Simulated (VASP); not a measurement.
The system is LiAg.

```xyz
2
Lattice="3.1227 0.0000 0.0000 0.0000 3.1227 0.0000 0.0000 0.0000 3.1227" Properties=species:S:1:pos:R:3 pbc="T T T"
Li    1.5614    1.5614    1.5614
Ag    0.0000    0.0000    0.0000
```

The cell comes from a database or a generator and needn't be the stable form of this composition.

```yaml
Program: VASP 6.6.1
Task: relaxation of cell and atoms
Functional: PBE
Dispersion: D3(BJ)
Potentials_or_basis: VASP PAW PBE potentials, release 64 (Li_sv, Ag)
Cutoff: 600 eV
k_mesh: 18 × 18 × 18
Occupations: gaussian, width 0.1 eV
Spin: no spin polarisation
```

At the start: pressure -2.1 GPa; volume 15.23 Å³/atom.

Task: How do energy, volume and symmetry change on relaxing?

Result: Over 3 steps the energy falls by 4.2 meV/atom and the volume is 14.60 Å³/atom (-4.1 %); space group Pm-3m (No. 221, to 0.05 Å).

Step by step:
| step | energy change (eV) | largest force (eV/Å) | pressure (GPa) | volume (Å³) |
| --- | --- | --- | --- | --- |
| 1 | 0.0000 | 0.0000 | -2.05 | 30.45 |
| 2 | -0.0075 | 0.0000 | -0.73 | 29.60 |
| 3 | -0.0084 | 0.0000 | -0.03 | 29.20 |

Final structure:
```xyz
2
Lattice="3.0794 0.0000 0.0000 0.0000 3.0794 0.0000 0.0000 0.0000 3.0794" Properties=species:S:1:pos:R:3 pbc="T T T"
Li    1.5397    1.5397    1.5397
Ag    0.0000    0.0000    0.0000
```

Caveat: the cutoff is under 1.25 times the usual one of these potentials, so pressure, stress and relaxed cells hold a basis-set (Pulay) error; pairwise dispersion overbinds metals, which lowers pressure and volume.

Run time: the PBE+D3(BJ) cell relaxation behind this (2 atoms in its input) took 74 s of wall time on one MPI rank of Intel Xeon 6975P-C (Granite Rapids). The command was `mpirun -np 1 vasp_std > vasp.out`. The host was shared with other jobs, which can slow a run.
